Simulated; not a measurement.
A run of the program is set up as follows.

File input.yaml:

```yaml
crystal:
  lattice:
    - [0.0, 2.9335, 2.9335]
    - [2.9335, 0.0, 2.9335]
    - [2.9335, 2.9335, 0.0]
  atoms:
    - { symbol: Yb, position: [0.0, 0.0, 0.0], spin: 1.0 }
    - { symbol: Se, position: [0.5, 0.5, 0.5] }
hamiltonian:
  xc: pbesol
  pseudopotentials: { kind: paw }
magnetization:
  spin_polarized: true
kpoints:
  mp_grid: { grid: [8, 8, 8] }
scf:
  occupations: { method: fermi_dirac, width: 0.05 }
output:
  forces: true
  stress: true
elastic:
  mode: relaxed_ion
  stencil: two_point
```

Potentials or basis: built-in PAW.

Run with:

```bash
$ dft run input.yaml --threads 2 --pin off --max-ram 5632MiB --backend cpu --events-out ev --progress --plain --runs-dir out
```

Estimate the elastic constants C11, C12, C44.

114, 7, 29 GPa.

Predict the Voigt bulk modulus.

42 GPa.

What does it give for the net moment?

0.00 μB per cell.

Estimate the band gap on the k mesh.

none (metal or under the smearing width).

Elastic tensor in Voigt notation (GPa, in the Cartesian axes of the cell as first typed):
```
114   7   7   0   0   0
  7 114   7   0   0   0
  7   7 114   0   0   0
  0   0   0  29   0   0
  0   0   0   0  29   0
  0   0   0   0   0  29
```

Caveat: the cell is more than 3 GPa from zero pressure, which shifts response properties; elastic constants of metals need much finer meshes, so these are rough; spin-orbit coupling is left out, which moves the levels of the heavy elements; without U or exact exchange the f levels are misplaced, which can close gaps and shift moments and volumes; the PAW data sets come from PBE, with cores solved anew for the run's functional, which leaves a small shift of forces and pressure. With open d or f shells a metallic result of PBEsol can be an artefact of self-interaction; +U or a hybrid may open a gap.

The PBEsol elastic-constant run behind this (2 atoms in its input) took 19 s of wall time on 2 threads of Intel Xeon Platinum 8375C (Ice Lake), with a peak memory of 0.54 GiB. The host was shared, and the program was a development build.
